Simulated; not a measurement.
Runs of the program on P. It takes space group Cmce (No. 64, orthorhombic). The conventional cell has a = 3.295 Å, b = 10.930 Å, c = 4.544 Å, α = 90.00°, β = 90.00°, γ = 90.00°. P (site symmetry m) has 3 P at 2.20 to 2.25 Å as nearest neighbours.

```csv
level,cutoff (eV),gap on the mesh (eV),pressure (GPa),largest force (eV/Å)
PBE,221,0.10,2.0,(b)
LDA,223,0.02,-2.0,0.20
PBEsol,222,0.01,(d),0.29
r2SCAN,221,0.24,(c),(a)
```

Alike in all rows: task band structure; potentials or basis all-electron LAPW, scalar-relativistic; no spin polarisation; cell as given; k mesh 8 × 8 × 6; smearing fermi-dirac 0.05 eV; basis error allowed 0.002 eV/atom.

Estimate the missing entries.

(a) 0.09; (b) 0.33; (c) 0.7; (d) -0.6.

Run times: 4 timed runs behind this (inputs of 4 atoms) needed 21 to 24 s of wall time each, on 2 threads of Arm Neoverse V2. The hosts were shared, and the program was a development build.
